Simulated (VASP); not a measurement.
# GeI2 (P-3m1) in VASP: a series of runs

Runs on GeI2. Level: PBE. Tasks: single point.

Everything below comes from runs of VASP 6.6.1. Logs are shortened: lines on timing, memory, paths and dates and some standing lists are left out, and cuts for length are marked.

## (1) The structure

It takes space group P-3m1 (No. 164, trigonal). The conventional cell has a = 4.130 Å, b = 4.130 Å, c = 6.790 Å, α = 90.00°, β = 90.00°, γ = 120.00°. Ge (site symmetry -3m) has 6 I at 2.93 Å as nearest neighbours. I (site symmetry 3m) is surrounded by 3 Ge at 2.93 Å.

## (2) Single point, PBE

File INCAR:

```
PREC     = Accurate       # precision mode
ENCUT    = 520            # plane-wave cutoff, eV
EDIFF    = 1E-6           # SCF threshold, eV
ISMEAR   = 0              # smearing method
SIGMA    = 0.1            # smearing width, eV
LREAL    = False          # projectors in reciprocal space
LASPH    = True           # aspherical terms in the spheres
NELM     = 80             # most SCF steps
ALGO     = Normal         # electronic algorithm
ISIF     = 2              # what is computed and relaxed
LWAVE    = False          # write WAVECAR
LCHARG   = True           # write CHGCAR
GGA      = PE             # functional
LELF     = True           # ELF
LVHAR    = True         
NBANDS   = 21             # bands
```

File KPOINTS:

```
regular mesh
0
Gamma
  6 6 4
```

File POSCAR:

```
GeI2
1.0
    4.1299978706      0.0000000000      0.0000000000
   -2.0649989353      3.5766830735      0.0000000000
    0.0000000000      0.0000000000      6.7900000000
Ge I
1 2
Direct
    0.0000000000      0.0000000000      0.0000000000
    0.3333333333      0.6666666667      0.2500000000
    0.6666666667      0.3333333333      0.7500000000
```

Potentials or basis: VASP PAW PBE potentials, release 64 (Ge_d, I).

Launch:

```
cat potpaw_PBE.64/Ge_d/POTCAR potpaw_PBE.64/I/POTCAR > POTCAR
mpirun -np 1 vasp_std > vasp.out
```

OUTCAR:

```text
PREC = Accurate
   ENCUT = 520
   EDIFF = 1E-6
   ISMEAR = 0
   LREAL = False
   LASPH = True
   NELM = 80
   ISIF = 2
   GGA = PE

 ion  position               nearest neighbor table
   1  0.000  0.000  0.000-   2 2.93   3 2.93   2 2.93   3 2.93   3 2.93   2 2.93
   2  0.333  0.667  0.250-   1 2.93   1 2.93   1 2.93
   3  0.667  0.333  0.750-   1 2.93   1 2.93   1 2.93

  LATTYP: Found a hexagonal cell.
 ALAT       =     4.1299978706
 C/A-ratio  =     1.6440686443

  Lattice vectors:

 A1 = (   4.1299978706,   0.0000000000,   0.0000000000)
 A2 = (  -2.0649989353,   3.5766830735,   0.0000000000)
 A3 = (   0.0000000000,   0.0000000000,   6.7900000000)

Analysis of symmetry for initial positions (statically):
=====================================================================
 Subroutine PRICEL returns:
 Original cell was already a primitive cell.

 Routine SETGRP: Setting up the symmetry group for a
 hexagonal supercell.

 Subroutine GETGRP returns: Found 12 space group operations
 (whereof 12 operations were pure point group operations)
 out of a pool of 24 trial point group operations.

The static configuration has the point symmetry D_3d.

Analysis of symmetry for dynamics (positions and initial velocities):
=====================================================================
 Subroutine PRICEL returns:
 Original cell was already a primitive cell.

 Routine SETGRP: Setting up the symmetry group for a
 hexagonal supercell.

 Subroutine GETGRP returns: Found 12 space group operations
 (whereof 12 operations were pure point group operations)
 out of a pool of 24 trial point group operations.

The dynamic configuration has the point symmetry D_3d.

 Subroutine INISYM returns: Found 12 space group operations
 (whereof 12 operations are pure point group operations),
 and found     1 'primitive' translations

----------------------------------------------------------------------------------------

                                     Primitive cell

  volume of cell :     100.2998

  direct lattice vectors                    reciprocal lattice vectors
     4.129997871  0.000000000  0.000000000     0.242130875  0.139794326  0.000000000
    -2.064998935  3.576683073  0.000000000     0.000000000  0.279588652  0.000000000
     0.000000000  0.000000000  6.790000000     0.000000000  0.000000000  0.147275405

  length of vectors
     4.129997871  4.129997871  6.790000000     0.279588652  0.279588652  0.147275405

  position of ions in fractional coordinates (direct lattice)
     0.000000000  0.000000000  0.000000000
     0.333333333  0.666666667  0.250000000
     0.666666667  0.333333333  0.750000000

  ion indices of the primitive-cell ions
   primitive index   ion index
                 1           1
                 2           2
                 3           3

----------------------------------------------------------------------------------------

 KPOINTS: regular mesh

Automatic generation of k-mesh.
 Grid dimensions read from file:
 generate k-points for:    6    6    4

 Generating k-lattice:

  Cartesian coordinates                     Fractional coordinates (reciprocal lattice)
     0.040355146  0.023299054  0.000000000     0.166666667  0.000000000  0.000000000
     0.000000000  0.046598109  0.000000000     0.000000000  0.166666667  0.000000000
     0.000000000  0.000000000  0.036818851     0.000000000  0.000000000  0.250000000

  Length of vectors
     0.046598109  0.046598109  0.036818851

  Shift w.r.t. Gamma in fractional coordinates (k-lattice)
     0.000000000  0.000000000  0.000000000

 Subroutine IBZKPT returns following result:
 ===========================================

 Found     24 irreducible k-points:

 Following reciprocal coordinates:
            Coordinates               Weight
  0.000000  0.000000  0.000000      1.000000
  0.166667  0.000000  0.000000      6.000000
  0.333333  0.000000  0.000000      6.000000
  0.500000 -0.000000  0.000000      3.000000
  0.166667  0.166667  0.000000      6.000000
  0.333333  0.166667  0.000000     12.000000
[... 16 lines left out ...]
  0.333333  0.166667  0.500000     12.000000
  0.333333  0.333333  0.500000      2.000000
   k-points           NKPTS =     24   k-points in BZ     NKDIM =     24   number of bands    NBANDS=     21
   number of dos      NEDOS =    301   number of ions     NIONS =      3
   total plane-waves  NPLWV =  51200
   dimension x,y,z NGX =    32 NGY =   32 NGZ =   50
   dimension x,y,z NGXF=    64 NGYF=   64 NGZF=  100
   ions per type =               1   2
   NGX,Y,Z   is equivalent  to a cutoff of  12.88, 12.88, 12.24 a.u.
   NGXF,Y,Z  is equivalent  to a cutoff of  25.76, 25.76, 24.48 a.u.
 SYSTEM =  unknown system
   PREC   = accura    normal or accurate (medium, high low for compatibility)
   ISTART =      0    job   : 0-new  1-cont  2-samecut
   ICHARG =      2    charge: 1-file 2-atom 10-const
   ISPIN  =      1    spin polarized calculation?
   LNONCOLLINEAR =      F non collinear calculations
   LSORBIT =      F    spin-orbit coupling
   LASPH  =      T    aspherical Exc in radial PAW
   ENCUT  =  520.0 eV  38.22 Ry    6.18 a.u.   7.68  7.68 12.62*2*pi/ulx,y,z
   NELM   =     80;   NELMIN=  2; NELMDL= -5     # of ELM steps
   EDIFF  = 0.1E-05   stopping-criterion for ELM
   LREAL  =      F    real-space projection
   EDIFFG = 0.1E-04   stopping-criterion for IOM
   NSW    =      0    number of steps for IOM
   IBRION =     -1    ionic relax: 0-MD 1-quasi-New 2-CG
   NFREE  =      0    steps in history (QN), initial steepest desc. (CG)
   ISIF   =      2    stress and relaxation
   ISYM   =      2    0-nonsym 1-usesym 2-fastsym
   POTIM  = 0.5000    time-step for ionic-motion
   TEBEG  =    0.0;   TEEND  =   0.0 temperature during run
   PSTRESS=    0.0 pullay stress
   NELECT =      28.0000    total number of electrons
   NUPDOWN=      -1.0000    fix difference up-down
   EMIN   =  10.00;   EMAX   =-10.00  energy-range for DOS
   EFERMI =   0.00;   METHOD = LEGACY
   ISMEAR =     0;   SIGMA  =   0.10  broadening in eV -4-tet -1-fermi 0-gaus
   EFERMI_NEDOS =   21; number of points for ismear=-14 and -15
   IALGO  =     38    algorithm
   IMIX   =      4    mixing-type and parameters
     AMIX     =   0.40;   BMIX     =  1.00
     AMIX_MAG =   1.60;   BMIX_MAG =  1.00
  volume/ion in A,a.u.               =      33.43       225.62
  Fermi-wavevector in a.u.,A,eV,Ry     =   1.069943  2.021900 15.575663  1.144779
  Thomas-Fermi vector in A             =   2.205638
   LORBIT       =      0    0 simple, 1 ext, 2 COOP (PROOUT), +10 PAW based schemes
   GGA     = PE    functional components
   LHFCALC =     F    Hartree Fock is set to
   AEXX    =    0.0000 exact exchange contribution
   IVDW    =     0    specifies the selected vdW correction
   LEPSILON=     F    determine dielectric tensor
   LRPA    =     F    only Hartree local field effects (RPA)
 non-spin polarized calculation
 Gauss-broadening in eV      SIGMA  =   0.10
  energy-cutoff  :      520.00
  volume of cell :      100.30
 maximum number of plane-waves:      2743
 NGX is ok and might be reduce to    32
   NGX = 15   NGY = 15   NGZ = 25

 number of electron      27.9999985 magnetization

 Free energy of the ion-electron system (eV)
  ---------------------------------------------------
  ext. energy  EPLUGINS =         0.00000000
  ---------------------------------------------------
  free energy    TOTEN  =        -8.43224368 eV

  energy without entropy =       -8.43224368  energy(sigma->0) =       -8.43224368

 E-fermi :   4.3509     XC(G=0):  -8.7879

 val. band max:        3.9235111995   @ k =   0.1667   0.0000   0.2500
 cond. band min:       5.7706677971   @ k =   0.0000   0.0000   0.5000
 fundamental gap:      1.8471565976
 Fermi energy:         4.3509201530

 k-point     1 :       0.0000    0.0000    0.0000
  band No.  band energies     occupation
      1     -20.4024      2.00000
      2     -20.4024      2.00000
      3     -20.3982      2.00000
      4     -20.3951      2.00000
      5     -20.3951      2.00000
      6      -9.5473      2.00000
[... 13 lines left out ...]
     20      11.3315      0.00000
     21      11.3318      0.00000

 k-point     2 :       0.1667    0.0000    0.0000
  band No.  band energies     occupation
      1     -20.4035      2.00000
      2     -20.4022      2.00000
      3     -20.3977      2.00000
      4     -20.3952      2.00000
      5     -20.3945      2.00000
      6      -9.3528      2.00000
[... 13 lines left out ...]
     20      11.5858      0.00000
     21      11.6840      0.00000

 k-point     3 :       0.3333    0.0000    0.0000
  band No.  band energies     occupation
      1     -20.4056      2.00000
      2     -20.4019      2.00000
      3     -20.3972      2.00000
      4     -20.3949      2.00000
      5     -20.3930      2.00000
      6      -8.8582      2.00000
[... 13 lines left out ...]
     20      12.0348      0.00000
     21      12.7992      0.00000

 k-point     4 :       0.5000   -0.0000    0.0000
  band No.  band energies     occupation
      1     -20.4066      2.00000
      2     -20.4019      2.00000
      3     -20.3971      2.00000
      4     -20.3945      2.00000
      5     -20.3923      2.00000
      6      -8.4548      2.00000
[... 13 lines left out ...]
     20      12.9754      0.00000
     21      13.4508      0.00000

 k-point     5 :       0.1667    0.1667    0.0000
  band No.  band energies     occupation
      1     -20.4047      2.00000
      2     -20.4023      2.00000
      3     -20.3971      2.00000
      4     -20.3952      2.00000
      5     -20.3935      2.00000
      6      -9.0053      2.00000
[... 13 lines left out ...]
     20      11.9329      0.00000
     21      12.5010      0.00000
[... 382 lines left out ...]
     20      12.1443      0.00000
     21      13.2174      0.00000

 k-point    22 :       0.1667    0.1667    0.5000
  band No.  band energies     occupation
      1     -20.4047      2.00000
      2     -20.4023      2.00000
      3     -20.3970      2.00000
      4     -20.3952      2.00000
      5     -20.3935      2.00000
      6      -8.8748      2.00000
[... 13 lines left out ...]
     20      11.5366      0.00000
     21      11.6398      0.00000

 k-point    23 :       0.3333    0.1667    0.5000
  band No.  band energies     occupation
      1     -20.4058      2.00000
      2     -20.4026      2.00000
      3     -20.3966      2.00000
      4     -20.3947      2.00000
      5     -20.3928      2.00000
      6      -8.4329      2.00000
[... 13 lines left out ...]
     20      12.0225      0.00000
     21      12.4332      0.00000

 k-point    24 :       0.3333    0.3333    0.5000
  band No.  band energies     occupation
      1     -20.4044      2.00000
      2     -20.4044      2.00000
      3     -20.3959      2.00000
      4     -20.3938      2.00000
      5     -20.3938      2.00000
      6      -8.2264      2.00000
[... 13 lines left out ...]
     20      11.4499      0.00000
     21      11.7242      0.00000

------------------------ aborting loop because EDIFF is reached ----------------------------------------

  FORCE on cell =-STRESS in cart. coord.  units (eV):
  Direction    XX          YY          ZZ          XY          YZ          ZX
  --------------------------------------------------------------------------------------
  -------------------------------------------------------------------------------------
  Total        2.5882155      2.5882155      2.5005946      0.0000000      0.0000000      0.0000000
  in kB       41.3438543     41.3438543     39.9442072      0.0000000      0.0000000      0.0000000
  external PRESSURE =      40.8773053 kB  Pullay stress =       0.0000000 kB

 VOLUME and BASIS-vectors are now :
 -----------------------------------------------------------------------------
  energy-cutoff  :      520.00
  volume of cell :      100.30
      direct lattice vectors                 reciprocal lattice vectors
     4.129997871  0.000000000  0.000000000     0.242130875  0.139794326  0.000000000
    -2.064998935  3.576683073  0.000000000     0.000000000  0.279588652  0.000000000
     0.000000000  0.000000000  6.790000000     0.000000000  0.000000000  0.147275405

 POSITION                                       TOTAL-FORCE (eV/Angst)
 -----------------------------------------------------------------------------------
      0.00000      0.00000      0.00000         0.000000      0.000000      0.000000
     -0.00000      2.38446      1.69750        -0.000000      0.000000      0.474313
      2.06500      1.19223      5.09250         0.000000      0.000000     -0.474313
 -----------------------------------------------------------------------------------
    total drift:                               -0.000000     -0.000000      0.000000

  FREE ENERGIE OF THE ION-ELECTRON SYSTEM (eV)
  ---------------------------------------------------
  free  energy   TOTEN  =        -8.4322436836 eV

  energy  without entropy=       -8.4322436836  energy(sigma->0) =       -8.43224368
```

Run time: 26 s. Hardware: 1 thread of AMD EPYC 9R45 (Zen 5), shared host; peak memory 0.2 GiB.

What came out:

| Property | Result |
| --- | --- |
| Free energy | -8.4322 eV |
| Pressure | 4.1 GPa |
| Largest force | 0.474 eV/Å |
| Band gap on the k mesh | 1.85 eV, indirect (least direct gap 1.93 eV) |

Forces in eV/Å, atoms in the order of the input:
```
Ge   0.000  0.000  0.000
I    0.000  0.000  0.474
I    0.000  0.000 -0.474
```

Stress tensor (GPa, compression positive):
```
4.13 0.00 0.00
0.00 4.13 0.00
0.00 0.00 3.99
```

Caveat: spin-orbit coupling is left out, which moves the levels of the heavy elements; the cell's inner coordinates are idealised or old, which leaves forces on the atoms; this functional lacks dispersion, which binds the layers, so the pressure and a relaxed spacing across them are unreliable. A k mesh can miss the band edges.

[end of part 1 of 2]
